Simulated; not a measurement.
Input for the program (plane-wave DFT, PAW):

```yaml
crystal:
  lattice:
    - [3.8967296619, 0.0, 0.0]
    - [-1.948364831, 3.3746668789, 0.0]
    - [0.0, 0.0, 38.179997349]
  atoms:
    - { symbol: Br, position: [1.0, 1.0, 0.104125] }
    - { symbol: Li, position: [0.3333333333, 0.6666666667, 0.0624583333] }
    - { symbol: Br, position: [0.6666666667, 0.3333333333, 0.0] }
    - { symbol: Li, position: [0.6666666667, 0.3333333333, 0.1457916667] }
    - { symbol: Br, position: [0.3333333333, 0.6666666667, 0.1874583333] }
    - { symbol: Li, position: [0.0, 0.0, 0.229125] }
    - { symbol: Br, position: [0.0, 0.0, 0.354125] }
    - { symbol: Li, position: [0.3333333333, 0.6666666667, 0.3124583333] }
    - { symbol: Br, position: [0.6666666667, 0.3333333333, 0.2707916667] }
    - { symbol: Li, position: [0.6666666667, 0.3333333333, 0.3957916667] }
    - { symbol: Br, position: [0.3333333333, 0.6666666667, 0.4374583333] }
    - { symbol: Li, position: [0.0, 0.0, 0.5] }
    - { symbol: Br, position: [1.0, 1.0, 0.895875] }
    - { symbol: Li, position: [0.3333333333, 0.6666666667, 0.9375416667] }
    - { symbol: Li, position: [0.6666666667, 0.3333333333, 0.8542083333] }
    - { symbol: Br, position: [0.3333333333, 0.6666666667, 0.8125416667] }
    - { symbol: Li, position: [0.0, 0.0, 0.770875] }
    - { symbol: Br, position: [0.0, 0.0, 0.645875] }
    - { symbol: Li, position: [0.3333333333, 0.6666666667, 0.6875416667] }
    - { symbol: Br, position: [0.6666666667, 0.3333333333, 0.7292083333] }
    - { symbol: Li, position: [0.6666666667, 0.3333333333, 0.6042083333] }
    - { symbol: Br, position: [0.3333333333, 0.6666666667, 0.5625416667] }
basis:
  ecutwfc: 420
kpoints:
  mp_grid: { grid: [9, 9, 1] }
hamiltonian:
  xc: pbe
scf:
  occupations: { method: gaussian, width: 0.05 }
output:
  forces: true
  stress: true
  eigenvalues: true
  populations: true
relax:
  adjacent_minimum: "off"
  f_tol: 0.02
  max_steps: 60
  cell: { fix: [a, b, alpha, beta, gamma], stress_tol: 0.1 }
```

Launched with
```bash
dft run input.yaml --threads 2 --pin off --max-ram 5120MiB --backend cpu --events-out ev --progress --plain --runs-dir out
```

Method: DFT PBE, scalar-relativistic, plane waves, PAW.

Abridged output:

```
Pseudopotentials: kind: paw
Pseudopotential: Br, paw, valence charge 7, recommended cutoff 420 eV (normal)
Pseudopotential: Li, paw, valence charge 3, recommended cutoff 420 eV (normal)
Functional definition: PBE
Crystal: 22 atoms, lattice volume = 502.073 Å³
Basis set: ecut = 420 eV, 9967 PW (Γ), exchange–correlation on 54×54×512 points (8 copies of the dense FFT grid, shifted against one another)
Bands: 77, of which v1, the nominal top of the filled ones, is band 55 counted from 1 (54 counted from 0)
Symmetry: 12 space group operations
Space group: P-6m2 (ITA 187), of the structure as read, at distance tolerance 7.9e-5 Å
k-points: 12 of 81 (time reversal used)
Initial density: superposition of atomic densities (neutral atoms: chi_scale 0, normalization atom), corrected by the library's trained network
Initial wavefunctions: pseudopotential atomic-orbital guess
Functional: x = pbe(κ = 0.804, μ = 0.21951497), c = pbe(β = 0.06672455)
SCF iter   1: F=—  HF=-32898.700239 eV  |F-HF|=—  |Δ(HF+E_count)|=         —  Δρ=8.14e-4  dr2=1.58e-1  ethr=1.77e-3  ⟨swp⟩=10.5  Hψ=5086  notcnv=0  defer=85
SCF iter   2: F=—  HF=-32898.686127 eV  |F-HF|=—  |Δ(HF+E_count)|=   1.41e-2  Δρ=7.03e-4  dr2=9.53e-2  ethr=1.44e-4  ⟨swp⟩=1.2  Hψ=1070  notcnv=0  defer=124
SCF iter   3: F=—  HF=-32898.664479 eV  |F-HF|=—  |Δ(HF+E_count)|=   2.16e-2  Δρ=5.08e-4  dr2=2.95e-2  ethr=8.66e-5  ⟨swp⟩=2.6  Hψ=1241  notcnv=0  defer=134
SCF iter   4: F=—  HF=-32898.656167 eV  |F-HF|=—  |Δ(HF+E_count)|=   8.31e-3  Δρ=4.67e-4  dr2=2.18e-3  ethr=2.69e-5  ⟨swp⟩=1.8  Hψ=1383  notcnv=0  defer=188
SCF iter   5: F=—  HF=-32898.655791 eV  |F-HF|=—  |Δ(HF+E_count)|=   3.76e-4  Δρ=1.94e-4  dr2=3.24e-4  ethr=1.98e-6  ⟨swp⟩=2.2  Hψ=1242  notcnv=0  defer=188
SCF iter   6: F=—  HF=-32898.655691 eV  |F-HF|=—  |Δ(HF+E_count)|=   1.00e-4  Δρ=3.74e-5  dr2=1.64e-5  ethr=2.94e-7  ⟨swp⟩=2.0  Hψ=1175  notcnv=0  defer=188
SCF iter   7: F=—  HF=-32898.656004 eV  |F-HF|=—  |Δ(HF+E_count)|=   3.13e-4  Δρ=9.52e-6  dr2=9.41e-7  ethr=1.49e-8  ⟨swp⟩=2.0  Hψ=1335  notcnv=0  defer=191
SCF iter   8: F=-32898.656004 eV  HF=-32898.656004 eV  |F-HF|=4.75e-8  |Δ(HF+E_count)|=   1.77e-7  Δρ=2.38e-6  dr2=8.36e-8  ethr=9.09e-11  ⟨swp⟩=20.1  Hψ=7208  notcnv=0
SCF 1 converged in 8 iterations: F = -32898.656004 eV  dr2 = 8.36e-8
relax step   1: F+E_penalty+E_count = -32898.65600372 eV  Δ(F+E_penalty+E_count) = +0.000e0 eV  max|allowed force component| = 8.180e-1 eV/Å  Δτ_max = 0.0000 Å  P = -1.049 GPa  Ω = 502.073 Å³  fix = [a, b, alpha, beta, gamma]  reactions: a +0.042, b +0.042 GPa (8 SCF iters, dr2 threshold 1.00e-7 eV, accepted)
Crystal: 22 atoms, lattice volume = 484.880 Å³
Basis set: ecut = 420 eV, 9591 PW (Γ), exchange–correlation on 54×54×512 points (8 copies of the dense FFT grid, shifted against one another)
Initial density: handed on by an earlier stage of this run
Initial wavefunctions: those handed on with the density
SCF iter   1: F=—  HF=-32899.498942 eV  |F-HF|=—  |Δ(HF+E_count)|=         —  Δρ=4.89e-3  dr2=1.07e-1  ethr=9.65e-5  ⟨swp⟩=6.8  Hψ=5221  notcnv=0  defer=1
SCF iter   2: F=—  HF=-32899.502609 eV  |F-HF|=—  |Δ(HF+E_count)|=   3.67e-3  Δρ=2.68e-3  dr2=3.09e-2  ethr=9.65e-5  ⟨swp⟩=3.8  Hψ=1346  notcnv=0  defer=12
SCF iter   3: F=—  HF=-32899.506003 eV  |F-HF|=—  |Δ(HF+E_count)|=   3.39e-3  Δρ=2.96e-4  dr2=1.63e-3  ethr=2.81e-5  ⟨swp⟩=2.0  Hψ=1146  notcnv=0  defer=59
SCF iter   4: F=—  HF=-32899.506128 eV  |F-HF|=—  |Δ(HF+E_count)|=   1.26e-4  Δρ=1.10e-4  dr2=2.49e-4  ethr=1.48e-6  ⟨swp⟩=2.0  Hψ=1238  notcnv=0  defer=93
SCF iter   5: F=—  HF=-32899.506105 eV  |F-HF|=—  |Δ(HF+E_count)|=   2.35e-5  Δρ=2.55e-5  dr2=3.21e-5  ethr=2.27e-7  ⟨swp⟩=2.1  Hψ=1178  notcnv=0  defer=96
SCF iter   6: F=—  HF=-32899.506097 eV  |F-HF|=—  |Δ(HF+E_count)|=   7.60e-6  Δρ=1.13e-5  dr2=3.90e-6  ethr=2.91e-8  ⟨swp⟩=2.0  Hψ=1248  notcnv=0  defer=118
SCF iter   7: F=-32899.506096 eV  HF=-32899.506097 eV  |F-HF|=1.35e-7  |Δ(HF+E_count)|=   8.30e-7  Δρ=3.02e-6  dr2=2.10e-7  ethr=2.00e-9  ⟨swp⟩=18.3  Hψ=5878  notcnv=0
the search or the solves at the SCF's close seem to have found levels that the self-consistency loop had missed (the run counts 3). By its estimate they hold under 1e-12 electrons; where the run keeps them, the occupations were computed again with them
SCF 2 converged in 7 iterations: F = -32899.506096 eV  dr2 = 2.10e-7
relax step   2: F+E_penalty+E_count = -32899.50609644 eV  Δ(F+E_penalty+E_count) = -8.501e-1 eV  max|allowed force component| = 5.393e-1 eV/Å  Δτ_max = 0.1949 Å  P = -0.664 GPa  Ω = 484.880 Å³  energy of the carried Pulay correction = +7.797e-4 eV  fix = [a, b, alpha, beta, gamma]  reactions: a -0.025, b -0.025 GPa (7 SCF iters, dr2 threshold 2.20e-6 eV, accepted)
Crystal: 22 atoms, lattice volume = 470.568 Å³
Basis set: ecut = 420 eV, 9263 PW (Γ), exchange–correlation on 54×54×512 points (8 copies of the dense FFT grid, shifted against one another)
SCF iter   1: F=—  HF=-32900.031457 eV  |F-HF|=—  |Δ(HF+E_count)|=         —  Δρ=5.69e-3  dr2=9.00e-2  ethr=8.09e-5  ⟨swp⟩=5.5  Hψ=5296  notcnv=0
SCF iter   2: F=—  HF=-32900.049791 eV  |F-HF|=—  |Δ(HF+E_count)|=   1.83e-2  Δρ=3.11e-3  dr2=2.77e-2  ethr=8.09e-5  ⟨swp⟩=2.2  Hψ=1094  notcnv=0
SCF iter   3: F=—  HF=-32900.059343 eV  |F-HF|=—  |Δ(HF+E_count)|=   9.55e-3  Δρ=2.34e-4  dr2=6.06e-4  ethr=2.52e-5  ⟨swp⟩=3.7  Hψ=1441  notcnv=0
SCF iter   4: F=—  HF=-32900.059822 eV  |F-HF|=—  |Δ(HF+E_count)|=   4.80e-4  Δρ=7.90e-5  dr2=8.79e-5  ethr=5.51e-7  ⟨swp⟩=2.0  Hψ=1581  notcnv=0  defer=2
SCF iter   5: F=—  HF=-32900.059826 eV  |F-HF|=—  |Δ(HF+E_count)|=   3.93e-6  Δρ=2.01e-5  dr2=1.27e-5  ethr=7.99e-8  ⟨swp⟩=2.1  Hψ=1102  notcnv=0  defer=2
SCF iter   6: F=-32900.059823 eV  HF=-32900.059824 eV  |F-HF|=1.04e-6  |Δ(HF+E_count)|=   2.12e-6  Δρ=6.72e-6  dr2=1.34e-6  ethr=2.00e-9  ⟨swp⟩=15.8  Hψ=5762  notcnv=0
SCF 3 converged in 6 iterations: F = -32900.059823 eV  dr2 = 1.34e-6
relax step   3: F+E_penalty+E_count = -32900.05982279 eV  Δ(F+E_penalty+E_count) = -5.537e-1 eV  max|allowed force component| = 2.790e-1 eV/Å  Δτ_max = 0.1948 Å  P = -0.238 GPa  Ω = 470.568 Å³  energy of the carried Pulay correction = +1.450e-3 eV  fix = [a, b, alpha, beta, gamma]  reactions: a -0.039, b -0.039 GPa (6 SCF iters, dr2 threshold 2.20e-6 eV, accepted)
Crystal: 22 atoms, lattice volume = 464.557 Å³
Basis set: ecut = 420 eV, 9215 PW (Γ), exchange–correlation on 54×54×512 points (8 copies of the dense FFT grid, shifted against one another)
SCF iter   1: F=—  HF=-32900.252290 eV  |F-HF|=—  |Δ(HF+E_count)|=         —  Δρ=6.74e-3  dr2=9.61e-2  ethr=8.96e-5  ⟨swp⟩=5.6  Hψ=5320  notcnv=0  defer=1
SCF iter   2: F=—  HF=-32900.285684 eV  |F-HF|=—  |Δ(HF+E_count)|=   3.34e-2  Δρ=3.68e-3  dr2=3.01e-2  ethr=8.74e-5  ⟨swp⟩=2.0  Hψ=1054  notcnv=0
   ...
Crystal: 22 atoms, lattice volume = 464.925 Å³
Basis set: ecut = 420 eV, 9227 PW (Γ), exchange–correlation on 54×54×512 points (8 copies of the dense FFT grid, shifted against one another)
SCF iter   1: F=—  HF=-32900.318448 eV  |F-HF|=—  |Δ(HF+E_count)|=         —  Δρ=3.37e-3  dr2=2.39e-2  ethr=2.07e-5  ⟨swp⟩=5.2  Hψ=4410  notcnv=0  defer=8
SCF iter   2: F=—  HF=-32900.327258 eV  |F-HF|=—  |Δ(HF+E_count)|=   8.81e-3  Δρ=1.84e-3  dr2=7.27e-3  ethr=2.07e-5  ⟨swp⟩=1.2  Hψ=930  notcnv=0
SCF iter   3: F=—  HF=-32900.331498 eV  |F-HF|=—  |Δ(HF+E_count)|=   4.24e-3  Δρ=1.16e-4  dr2=7.52e-5  ethr=6.61e-6  ⟨swp⟩=1.5  Hψ=1190  notcnv=0
SCF iter   4: F=—  HF=-32900.331854 eV  |F-HF|=—  |Δ(HF+E_count)|=   3.55e-4  Δρ=3.04e-5  dr2=1.76e-5  ethr=6.84e-8  ⟨swp⟩=2.3  Hψ=1540  notcnv=0
SCF iter   5: F=—  HF=-32900.331855 eV  |F-HF|=—  |Δ(HF+E_count)|=   1.12e-6  Δρ=7.84e-6  dr2=2.53e-6  ethr=1.60e-8  ⟨swp⟩=2.2  Hψ=1245  notcnv=0
SCF iter   6: F=-32900.331854 eV  HF=-32900.331854 eV  |F-HF|=1.93e-7  |Δ(HF+E_count)|=   5.39e-7  Δρ=3.36e-6  dr2=2.62e-7  ethr=4.27e-10  ⟨swp⟩=16.6  Hψ=5189  notcnv=0
SCF 5 converged in 6 iterations: F = -32900.331854 eV  dr2 = 2.62e-7
relax step   5: F+E_penalty+E_count = -32900.33185414 eV  Δ(F+E_penalty+E_count) = -2.884e-2 eV  max|allowed force component| = 1.306e-2 eV/Å  Δτ_max = 0.1134 Å  P = -0.104 GPa  Ω = 464.925 Å³  energy of the carried Pulay correction = +1.719e-3 eV  fix = [a, b, alpha, beta, gamma]  reactions: a -0.164, b -0.164 GPa (6 SCF iters, dr2 threshold 4.69e-7 eV, accepted)
Crystal: 22 atoms, lattice volume = 465.022 Å³
SCF iter   1: F=—  HF=-32900.331414 eV  |F-HF|=—  |Δ(HF+E_count)|=         —  Δρ=9.10e-4  dr2=1.67e-3  ethr=1.45e-6  ⟨swp⟩=3.2  Hψ=3749  notcnv=0
SCF iter   2: F=—  HF=-32900.332109 eV  |F-HF|=—  |Δ(HF+E_count)|=   6.95e-4  Δρ=4.96e-4  dr2=5.14e-4  ethr=1.45e-6  ⟨swp⟩=1.0  Hψ=924  notcnv=0
SCF iter   3: F=—  HF=-32900.332426 eV  |F-HF|=—  |Δ(HF+E_count)|=   3.17e-4  Δρ=3.02e-5  dr2=6.11e-6  ethr=4.67e-7  ⟨swp⟩=1.2  Hψ=1020  notcnv=0
SCF iter   4: F=—  HF=-32900.332745 eV  |F-HF|=—  |Δ(HF+E_count)|=   3.19e-4  Δρ=7.12e-6  dr2=2.20e-6  ethr=5.56e-9  ⟨swp⟩=2.2  Hψ=1473  notcnv=0
SCF iter   5: F=—  HF=-32900.332745 eV  |F-HF|=—  |Δ(HF+E_count)|=   2.44e-7  Δρ=2.81e-6  dr2=3.34e-7  ethr=2.00e-9  ⟨swp⟩=2.0  Hψ=1153  notcnv=0
SCF iter   6: F=—  HF=-32900.332744 eV  |F-HF|=—  |Δ(HF+E_count)|=   7.98e-8  Δρ=1.15e-6  dr2=1.58e-8  ethr=3.04e-10  ⟨swp⟩=2.4  Hψ=1244  notcnv=0
SCF iter   7: F=-32900.332744 eV  HF=-32900.332744 eV  |F-HF|=7.28e-11  |Δ(HF+E_count)|=   2.03e-9  Δρ=2.60e-7  dr2=5.64e-10  ethr=1.00e-12  ⟨swp⟩=11.2  Hψ=5279  notcnv=0
SCF 6 converged in 7 iterations: F = -32900.332744 eV  dr2 = 5.64e-10
relax step   6: F+E_penalty+E_count = -32900.33274446 eV  Δ(F+E_penalty+E_count) = -8.903e-4 eV  max|allowed force component| = 2.772e-3 eV/Å  Δτ_max = 0.0272 Å  P = -0.111 GPa  Ω = 465.022 Å³  energy of the carried Pulay correction = +1.715e-3 eV  fix = [a, b, alpha, beta, gamma]  reactions: a -0.167, b -0.167 GPa (7 SCF iters, accepted)
Basis set: ecut = 420 eV, 9227 PW (Γ), exchange–correlation on 54×54×480 points (8 copies of the dense FFT grid, shifted against one another)
Initial wavefunctions: pseudopotential atomic-orbital guess (no wavefunctions were taken with the density)
SCF iter   1: F=—  HF=-32900.330440 eV  |F-HF|=—  |Δ(HF+E_count)|=         —  Δρ=3.85e-5  dr2=8.29e-7  ethr=2.37e-6  ⟨swp⟩=5.6  Hψ=8172  notcnv=0  defer=4
SCF iter   2: F=—  HF=-32900.330638 eV  |F-HF|=—  |Δ(HF+E_count)|=   1.98e-4  Δρ=2.03e-5  dr2=2.26e-7  ethr=7.54e-10  ⟨swp⟩=3.0  Hψ=1957  notcnv=0  defer=2
SCF iter   3: F=—  HF=-32900.330640 eV  |F-HF|=—  |Δ(HF+E_count)|=   1.95e-6  Δρ=1.34e-6  dr2=6.96e-9  ethr=2.05e-10  ⟨swp⟩=2.0  Hψ=1422  notcnv=0  defer=2
SCF iter   4: F=-32900.330640 eV  HF=-32900.330640 eV  |F-HF|=0.00e0  |Δ(HF+E_count)|=  7.57e-10  Δρ=4.68e-7  dr2=6.93e-10  ethr=6.33e-12  ⟨swp⟩=2.0  Hψ=1281  notcnv=0  defer=2
SCF iter   5: F=-32900.330640 eV  HF=-32900.330640 eV  |F-HF|=7.28e-12  |Δ(HF+E_count)|=  2.47e-10  Δρ=6.11e-8  dr2=1.92e-11  ethr=1.00e-12  ⟨swp⟩=2.2  Hψ=1361  notcnv=0  defer=2
SCF iter   6: F=-32900.330640 eV  HF=-32900.330640 eV  |F-HF|=7.28e-12  |Δ(HF+E_count)|=  1.46e-11  Δρ=2.44e-8  dr2=3.17e-12  ethr=1.00e-12  ⟨swp⟩=10.0  Hψ=3553  notcnv=0
SCF 7 converged in 6 iterations: F = -32900.330640 eV  dr2 = 3.17e-12
SCF converged after 6 iterations
Free energy (F): -32900.330640 eV
Harris-Foulkes:  -32900.330640 eV  (|F-HF|=7.28e-12)
Internal energy: -32900.330640 eV  (E = F + TS)
E sigma→0 (E₀):  -32900.330640 eV
Fermi energy:    4.307861 eV
--- Per-component energies (eV) ---
  E_band       = -1135.327057
  E_kinetic    = 1710.353208
  E_local      = -3504.367099  (includes V_loc(G=0)·N_el)
  E_nonlocal   = 407.963297
  E_hartree    = 909.475494
  E_xc         = -3034.620790
  E_vxc        = -1300.453599  (∫ρ·V_xc dr)
  E_paw        = -24943.875737  (= ΣΔE_a)
  E_vpaw       = -267.774042  (= ΣTr[D̂ρ^β])
  E_aug_tail   = 0.000175  (compensation charges beyond the density's cutoff)
  E_ewald      = -4445.259188
  E_smearing   =  0.000000  (= −TS)
--- Forces (eV/Å), atoms counted from 1 ---
  atom   1  Br     0.00000000     0.00000000    -0.00164659
  atom   2  Li     0.00000000     0.00000000     0.00148269
  atom   3  Br     0.00000000     0.00000000     0.00000000
  atom   4  Li     0.00000000     0.00000000     0.00019073
  atom   5  Br     0.00000000     0.00000000     0.00123685
  atom   6  Li     0.00000000     0.00000000    -0.00142113
  atom   7  Br     0.00000000     0.00000000     0.00173519
  atom   8  Li     0.00000000     0.00000000    -0.00194128
  atom   9  Br     0.00000000     0.00000000    -0.00013696
  atom  10  Li     0.00000000     0.00000000    -0.00278188
  atom  11  Br     0.00000000     0.00000000    -0.00030076
  atom  12  Li     0.00000000     0.00000000     0.00000000
  atom  13  Br     0.00000000     0.00000000     0.00164659
  atom  14  Li     0.00000000     0.00000000    -0.00148269
  atom  15  Li     0.00000000     0.00000000    -0.00019073
  atom  16  Br     0.00000000     0.00000000    -0.00123685
  atom  17  Li     0.00000000     0.00000000     0.00142113
  atom  18  Br     0.00000000     0.00000000    -0.00173519
  atom  19  Li     0.00000000     0.00000000     0.00194128
  atom  20  Br     0.00000000     0.00000000     0.00013696
  atom  21  Li     0.00000000     0.00000000     0.00278188
  atom  22  Br     0.00000000     0.00000000     0.00030076
--- Stress (GPa, compression-positive) ---
       -0.165252       0.000000       0.000000
        0.000000      -0.165252       0.000000
        0.000000       0.000000       0.001753
  P = ⅓ Tr σ = -0.1096 GPa (-1.096 kbar)
--- Band table (eV; the first three rows and the last of 12) ---
  k-point 0: bands = ["-42.9791", "-42.4713", "-42.4713", "-42.4671", "-42.4671", "-42.4653", "-42.4653", "-42.4636", "-42.4636", "-42.4322", "-42.4306", "-11.4791", "-11.4523", "-11.4319", "-11.3612", "-11.3383", "-11.2353", "-11.2134", "-11.1137", "-11.0927", "-11.0393", "-11.0068", "-0.9298", "-0.8606", "-0.5736", "-0.5239", "0.0542", "0.0919", "0.8471", "0.8676", "1.5930", "1.5942", "1.6571", "1.6571", "1.6901", "1.6901", "1.6967", "1.6967", "1.7449", "1.7449", "1.7518", "1.7518", "1.8211", "1.8211", "1.8250", "1.8250", "1.8941", "1.8941", "1.8947", "1.8947", "1.9248", "1.9602", "1.9602", "1.9612", "1.9612", "6.6540", "7.0099", "7.1348", "7.5290", "7.5796", "7.6299", "7.6623", "7.7171",  ...
  k-point 1: bands = ["-42.9790", "-42.4712", "-42.4712", "-42.4670", "-42.4670", "-42.4652", "-42.4652", "-42.4635", "-42.4635", "-42.4321", "-42.4305", "-11.4358", "-11.4088", "-11.3899", "-11.3206", "-11.2993", "-11.1989", "-11.1786", "-11.0816", "-11.0623", "-11.0105", "-10.9787", "-0.8609", "-0.7856", "-0.5232", "-0.4690", "0.0582", "0.1018", "0.7630", "0.7906", "1.2422", "1.2804", "1.2938", "1.3344", "1.3455", "1.4188", "1.4452", "1.5211", "1.5477", "1.5658", "1.5663", "1.5729", "1.6340", "1.6350", "1.6491", "1.6521", "1.7522", "1.7650", "1.7708", "1.7739", "1.8658", "1.8718", "1.9215", "1.9365", "1.9525", "7.0461", "7.3955", "7.5231", "7.9275", "8.0624", "8.0686", "8.1217", "8.1814",  ...
  k-point 2: bands = ["-42.9788", "-42.4710", "-42.4710", "-42.4668", "-42.4668", "-42.4650", "-42.4650", "-42.4634", "-42.4634", "-42.4319", "-42.4303", "-11.3201", "-11.2918", "-11.2773", "-11.2127", "-11.1964", "-11.1042", "-11.0890", "-11.0002", "-10.9863", "-10.9387", "-10.9093", "-0.6821", "-0.5877", "-0.4195", "-0.3539", "-0.0583", "-0.0066", "0.2717", "0.3172", "0.4849", "0.5189", "0.5318", "0.6460", "0.7081", "0.7694", "0.8043", "1.0101", "1.0405", "1.2464", "1.2758", "1.3099", "1.3279", "1.3517", "1.3997", "1.4354", "1.5729", "1.6022", "1.6593", "1.6923", "1.7432", "1.7649", "1.8479", "1.8679", "1.8764", "7.6323", "7.9878", "8.0987", "8.4909", "8.6304", "8.7232", "8.7482", "8.8092" ...
  k-point 11: bands = ["-42.9784", "-42.4706", "-42.4706", "-42.4663", "-42.4663", "-42.4646", "-42.4646", "-42.4629", "-42.4629", "-42.4314", "-42.4299", "-10.9920", "-10.8903", "-10.8903", "-10.8860", "-10.8860", "-10.8831", "-10.8831", "-10.8824", "-10.8814", "-10.7900", "-10.7872", "-0.4524", "-0.4349", "-0.4261", "-0.4090", "-0.3829", "-0.3736", "-0.3504", "-0.3395", "-0.2916", "-0.2317", "-0.1776", "-0.1615", "-0.1012", "-0.0692", "-0.0323", "-0.0104", "0.0757", "0.1062", "0.1482", "0.1570", "0.1966", "0.3049", "0.5281", "0.9689", "1.1505", "1.1553", "1.1805", "1.1884", "1.2012", "1.2171", "1.2734", "1.4015", "1.6534", "7.9639", "8.6701", "8.7276", "8.8088", "8.8474", "8.8594", "8.9962 ...
--- Relaxed structure (6 steps of the walk, 6 accepted, 1 SCFs on fresh bases) ---
  F+E_penalty+E_count = -32900.33063969 eV   max|allowed force component| = 2.782e-3 eV/Å   (the final SCF, on the basis selected at the relaxed cell)
  cell:  # Å, volume = 465.0224 Å³
    - [3.89672966, 0.0, 0.0]
    - [-1.94836483, 3.37466687, 0.0]
    - [0.0, 0.0, 35.36247861]
  atoms:
    - { symbol: Br, position: [1.0, 1.00000000, 0.09049004] }
    - { symbol: Li, position: [0.33333333, 0.66666666, 0.04574585] }
    - { symbol: Br, position: [0.66666666, 0.33333333, 0.0] }
    - { symbol: Li, position: [0.66666666, 0.33333333, 0.13550016] }
    - { symbol: Br, position: [0.33333333, 0.66666666, 0.18049031] }
    - { symbol: Li, position: [0.0, 0.0, 0.22550591] }
    - { symbol: Br, position: [0.0, 0.0, 0.36044841] }
    - { symbol: Li, position: [0.33333333, 0.66666666, 0.31549175] }
    - { symbol: Br, position: [0.66666666, 0.33333333, 0.27049124] }
    - { symbol: Li, position: [0.66666666, 0.33333333, 0.40542046] }
    - { symbol: Br, position: [0.33333333, 0.66666666, 0.45040452] }
    - { symbol: Li, position: [0.0, 0.0, 0.5] }
    - { symbol: Br, position: [1.0, 1.00000000, 0.90950995] }
    - { symbol: Li, position: [0.33333333, 0.66666666, 0.95425414] }
    - { symbol: Li, position: [0.66666666, 0.33333333, 0.86449983] }
    - { symbol: Br, position: [0.33333333, 0.66666666, 0.81950968] }
    - { symbol: Li, position: [0.0, 0.0, 0.77449408] }
    - { symbol: Br, position: [0.0, 0.0, 0.63955158] }
    - { symbol: Li, position: [0.33333333, 0.66666666, 0.68450824] }
    - { symbol: Br, position: [0.66666666, 0.33333333, 0.72950875] }
    - { symbol: Li, position: [0.66666666, 0.33333333, 0.59457953] }
    - { symbol: Br, position: [0.33333333, 0.66666666, 0.54959547] }
--- Löwdin populations: 22 sites ---
  site symbol q [e]
     0     Br      7.5574
     1     Li      2.3779
     2     Br      7.5548
     3     Li      2.3776
     4     Br      7.5578
     5     Li      2.3776
     6     Br      7.5583
     7     Li      2.3777
     8     Br      7.5578
     9     Li      2.3810
    10     Br      7.5632
    11     Li      2.3583
    12     Br      7.5574
    13     Li      2.3779
    14     Li      2.3776
    15     Br      7.5578
    16     Li      2.3776
    17     Br      7.5583
    18     Li      2.3777
    19     Br      7.5578
    20     Li      2.3810
    21     Br      7.5632
  spilling = 0.006498 (of n_electrons = 110.000000)
```

The relaxation met its thresholds.

Time: 3.7 min on 2 threads of Intel(R) Xeon(R) Platinum 8259CL CPU @ 2.50GHz (Skylake/Cascade Lake), with other jobs on the host, peak memory 1.1 GiB.